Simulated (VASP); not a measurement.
# NbH2 (Fm-3m) in VASP: electric field gradients with PBE

Aim: the electric field gradients of NbH2 with PBE.

All numbers are computed with VASP 6.6.1; they aren't measurements. Logs are shortened: lines on timing, memory, paths and dates and some standing lists are left out, and cuts for length are marked.

## (1) The crystal as given

It takes space group Fm-3m (No. 225, cubic). Conventional cell: a = 4.563 Å, b = 4.563 Å, c = 4.563 Å, α = 90.00°, β = 90.00°, γ = 90.00°. Around Nb (site symmetry m-3m) lie 8 H at 1.98 Å. H (site symmetry -43m) has 4 Nb at 1.98 Å as nearest neighbours.

## (2) Electric field gradients, PBE

INCAR reads:

```
  ALGO = Normal
  EDIFF = 1E-8
  ENCUT = 520
  GGA = PE
  ISIF = 2
  ISMEAR = -1
  LASPH = T
  LCHARG = F
  LEFG = T
  LREAL = F
  LWAVE = F
  NBANDS = 14
  NELM = 100
  PREC = Accurate
  SIGMA = 0.05
```

KPOINTS reads:

```
k-points
0
Gamma
  15 15 15
```

POSCAR reads:

```
NbH2
1.0
    0.0000000000      2.2815000000      2.2815000000
    2.2815000000      0.0000000000      2.2815000000
    2.2815000000      2.2815000000      0.0000000000
Nb H
1 2
Direct
    0.0000000000      0.0000000000      0.0000000000
    0.2500000000      0.2500000000      0.2500000000
    0.7500000000      0.7500000000      0.7500000000
```

Potentials or basis: VASP PAW PBE potentials, release 64 (Nb_sv, H).

Command:

```console
$ cat potpaw_PBE.64/Nb_sv/POTCAR potpaw_PBE.64/H/POTCAR > POTCAR
$ mpirun -np 1 vasp_std > vasp.out
```

OUTCAR:

```text
EDIFF = 1E-8
   ENCUT = 520
   GGA = PE
   ISIF = 2
   ISMEAR = -1
   LASPH = T
   LREAL = F
   NELM = 100
   PREC = Accurate

 ion  position               nearest neighbor table
   1  0.000  0.000  0.000-
   2  0.250  0.250  0.250-
   3  0.750  0.750  0.750-

  LATTYP: Found a face centered cubic cell.
 ALAT       =     4.5630000000

  Lattice vectors:

 A1 = (   0.0000000000,   2.2815000000,   2.2815000000)
 A2 = (   2.2815000000,   0.0000000000,   2.2815000000)
 A3 = (   2.2815000000,   2.2815000000,   0.0000000000)

Analysis of symmetry for initial positions (statically):
=====================================================================
 Subroutine PRICEL returns:
 Original cell was already a primitive cell.

 Routine SETGRP: Setting up the symmetry group for a
 face centered cubic supercell.

 Subroutine GETGRP returns: Found 48 space group operations
 (whereof 48 operations were pure point group operations)
 out of a pool of 48 trial point group operations.

The static configuration has the point symmetry O_h .

Analysis of symmetry for dynamics (positions and initial velocities):
=====================================================================
 Subroutine PRICEL returns:
 Original cell was already a primitive cell.

 Routine SETGRP: Setting up the symmetry group for a
 face centered cubic supercell.

 Subroutine GETGRP returns: Found 48 space group operations
 (whereof 48 operations were pure point group operations)
 out of a pool of 48 trial point group operations.

The dynamic configuration has the point symmetry O_h .

 Subroutine INISYM returns: Found 48 space group operations
 (whereof 48 operations are pure point group operations),
 and found     1 'primitive' translations

----------------------------------------------------------------------------------------

                                     Primitive cell

  volume of cell :      23.7515

  direct lattice vectors                    reciprocal lattice vectors
     0.000000000  2.281500000  2.281500000    -0.219154065  0.219154065  0.219154065
     2.281500000  0.000000000  2.281500000     0.219154065 -0.219154065  0.219154065
     2.281500000  2.281500000  0.000000000     0.219154065  0.219154065 -0.219154065

  length of vectors
     3.226528243  3.226528243  3.226528243     0.379585976  0.379585976  0.379585976

  position of ions in fractional coordinates (direct lattice)
     0.000000000  0.000000000  0.000000000
     0.250000000  0.250000000  0.250000000
     0.750000000  0.750000000  0.750000000

  ion indices of the primitive-cell ions
   primitive index   ion index
                 1           1
                 2           2
                 3           3

----------------------------------------------------------------------------------------

 KPOINTS: k-points

Automatic generation of k-mesh.
 Grid dimensions read from file:
 generate k-points for:   15   15   15

 Generating k-lattice:

  Cartesian coordinates                     Fractional coordinates (reciprocal lattice)
    -0.014610271  0.014610271  0.014610271     0.066666667  0.000000000  0.000000000
     0.014610271 -0.014610271  0.014610271     0.000000000  0.066666667  0.000000000
     0.014610271  0.014610271 -0.014610271     0.000000000  0.000000000  0.066666667

  Length of vectors
     0.025305732  0.025305732  0.025305732

  Shift w.r.t. Gamma in fractional coordinates (k-lattice)
     0.000000000  0.000000000  0.000000000

 Subroutine IBZKPT returns following result:
 ===========================================

 Found    120 irreducible k-points:
[... 37 lines left out ...]
   PREC   = accura    normal or accurate (medium, high low for compatibility)
   ISTART =      0    job   : 0-new  1-cont  2-samecut
   ICHARG =      2    charge: 1-file 2-atom 10-const
   ISPIN  =      1    spin polarized calculation?
   LNONCOLLINEAR =      F non collinear calculations
   LSORBIT =      F    spin-orbit coupling
   LASPH  =      T    aspherical Exc in radial PAW
   ENCUT  =  520.0 eV  38.22 Ry    6.18 a.u.   6.00  6.00  6.00*2*pi/ulx,y,z
   NELM   =    100;   NELMIN=  2; NELMDL= -5     # of ELM steps
   EDIFF  = 0.1E-07   stopping-criterion for ELM
   LREAL  =      F    real-space projection
   EDIFFG = 0.1E-06   stopping-criterion for IOM
   NSW    =      0    number of steps for IOM
   IBRION =     -1    ionic relax: 0-MD 1-quasi-New 2-CG
   NFREE  =      0    steps in history (QN), initial steepest desc. (CG)
   ISIF   =      2    stress and relaxation
   ISYM   =      2    0-nonsym 1-usesym 2-fastsym
   POTIM  = 0.5000    time-step for ionic-motion
   TEBEG  =    0.0;   TEEND  =   0.0 temperature during run
   PSTRESS=    0.0 pullay stress
   NELECT =      15.0000    total number of electrons
   NUPDOWN=      -1.0000    fix difference up-down
   EMIN   =  10.00;   EMAX   =-10.00  energy-range for DOS
   EFERMI =   0.00;   METHOD = LEGACY
   ISMEAR =    -1;   SIGMA  =   0.05  broadening in eV -4-tet -1-fermi 0-gaus
   EFERMI_NEDOS =   21; number of points for ismear=-14 and -15
   IALGO  =     38    algorithm
   IMIX   =      4    mixing-type and parameters
     AMIX     =   0.40;   BMIX     =  1.00
     AMIX_MAG =   1.60;   BMIX_MAG =  1.00
  volume/ion in A,a.u.               =       7.92        53.43
  Fermi-wavevector in a.u.,A,eV,Ry     =   1.404564  2.654241 26.841563  1.972799
  Thomas-Fermi vector in A             =   2.527113
   LORBIT       =      0    0 simple, 1 ext, 2 COOP (PROOUT), +10 PAW based schemes
   GGA     = PE    functional components
   LHFCALC =     F    Hartree Fock is set to
   AEXX    =    0.0000 exact exchange contribution
   IVDW    =     0    specifies the selected vdW correction
   LEPSILON=     F    determine dielectric tensor
   LRPA    =     F    only Hartree local field effects (RPA)
 non-spin polarized calculation
  energy-cutoff  :      520.00
  volume of cell :       23.75
 maximum number of plane-waves:       652
   NGX = 11   NGY = 11   NGZ = 11

 number of electron      15.0000000 magnetization

 Free energy of the ion-electron system (eV)
  ---------------------------------------------------
  ext. energy  EPLUGINS =         0.00000000
  ---------------------------------------------------
  free energy    TOTEN  =       -17.72743157 eV

  energy without entropy =      -17.71919326  energy(sigma->0) =      -17.72331242

 E-fermi :   9.9814     XC(G=0): -12.0206

 val. band max:        9.9768908926   @ k =  -0.4667   0.2667   0.1333
 cond. band min:       9.9847007879   @ k =  -0.4000   0.2667   0.0667
 fundamental gap:      0.0078098953
 Fermi energy:         9.9814450885

 k-point     1 :       0.0000    0.0000    0.0000
  band No.  band energies     occupation
      1     -45.4696      2.00000
      2     -21.2393      2.00000
      3     -21.2393      2.00000
      4     -21.2393      2.00000
      5      -0.7354      2.00000
      6       8.6274      2.00000
      7       8.6274      2.00000
      8       8.6274      2.00000
      9       8.7363      2.00000
     10      11.2226      0.00000
     11      11.2226      0.00000
     12      22.1570      0.00000
     13      23.3383      0.00000
     14      23.3383      0.00000
[... 377 lines left out ...]
      1     -45.4399      2.00000
      2     -21.4396      2.00000
      3     -21.2965      2.00000
      4     -21.2924      2.00000
      5       0.3038      2.00000
      6       5.1972      2.00000
      7       9.1974      2.00000
      8       9.2450      2.00000
      9      10.1132      0.13384
     10      11.5425      0.00000
     11      13.2887      0.00000
     12      19.5688      0.00000
     13      23.5738      0.00000
     14      23.7657      0.00000

 [... further k-points ...]

------------------------ aborting loop because EDIFF is reached ----------------------------------------

  FORCE on cell =-STRESS in cart. coord.  units (eV):
  Direction    XX          YY          ZZ          XY          YZ          ZX
  --------------------------------------------------------------------------------------
  -------------------------------------------------------------------------------------
  Total       -0.1182299     -0.1182299     -0.1182299      0.0000000      0.0000000      0.0000000
  in kB       -7.9752879     -7.9752879     -7.9752879      0.0000000      0.0000000      0.0000000
  external PRESSURE =      -7.9752879 kB  Pullay stress =       0.0000000 kB

 VOLUME and BASIS-vectors are now :
 -----------------------------------------------------------------------------
  energy-cutoff  :      520.00
  volume of cell :       23.75
      direct lattice vectors                 reciprocal lattice vectors
     0.000000000  2.281500000  2.281500000    -0.219154065  0.219154065  0.219154065
     2.281500000  0.000000000  2.281500000     0.219154065 -0.219154065  0.219154065
     2.281500000  2.281500000  0.000000000     0.219154065  0.219154065 -0.219154065

 POSITION                                       TOTAL-FORCE (eV/Angst)
 -----------------------------------------------------------------------------------
      0.00000      0.00000      0.00000         0.000000     -0.000000     -0.000000
      1.14075      1.14075      1.14075         0.000000      0.000000      0.000000
      3.42225      3.42225      3.42225        -0.000000      0.000000     -0.000000
 -----------------------------------------------------------------------------------
    total drift:                               -0.000000      0.000000      0.000000

  FREE ENERGIE OF THE ION-ELECTRON SYSTEM (eV)
  ---------------------------------------------------
  free  energy   TOTEN  =       -17.7274315683 eV

  energy  without entropy=      -17.7191932617  energy(sigma->0) =      -17.72331242

 Electric field gradients (V/A^2)
---------------------------------------------------------------------
 ion       V_xx      V_yy      V_zz      V_xy      V_xz      V_yz
---------------------------------------------------------------------
   1       0.000    -0.000    -0.000    -0.000    -0.000    -0.000
   2      -0.000    -0.000     0.000    -0.001    -0.001    -0.001
   3      -0.000    -0.000     0.000    -0.001    -0.001    -0.001
---------------------------------------------------------------------

 Electric field gradients after diagonalization (V/A^2)
 (convention: |V_zz| > |V_xx| > |V_yy|)
----------------------------------------------------------------------
 ion       V_xx      V_yy      V_zz     asymmetry (V_yy - V_xx)/ V_zz
----------------------------------------------------------------------
   1       0.000     0.000    -0.001       0.000
   2       0.001     0.001    -0.003       0.000
   3       0.001     0.001    -0.003       0.000
----------------------------------------------------------------------

           NMR quadrupolar parameters

 Cq : quadrupolar parameter    Cq=e*Q*V_zz/h
 eta: asymmetry parameters     (V_yy - V_xx)/ V_zz
 Q  : nuclear electric quadrupole moment in mb (millibarn)
----------------------------------------------------------------------
 ion       Cq(MHz)       eta       Q (mb)
----------------------------------------------------------------------
   1      -0.000       0.000       1.000
   2      -0.000       0.000       1.000
   3      -0.000       0.000       1.000
----------------------------------------------------------------------
```

Run time: 19 s. Hardware: 1 thread of Intel Xeon Platinum 8488C (Sapphire Rapids), shared host; peak memory 0.16 GiB.

Results:

```yaml
Free_energy: -17.7274 eV
Pressure: -0.8 GPa
Band_gap_on_the_k_mesh: none (metal or under the smearing width)
```

Electric field gradients, principal values (V/Å²):
```
atom    Vxx    Vyy     Vzz
1 Nb  0.000  0.000  -0.001
 2 H  0.001  0.001  -0.003
 3 H  0.001  0.001  -0.003
```
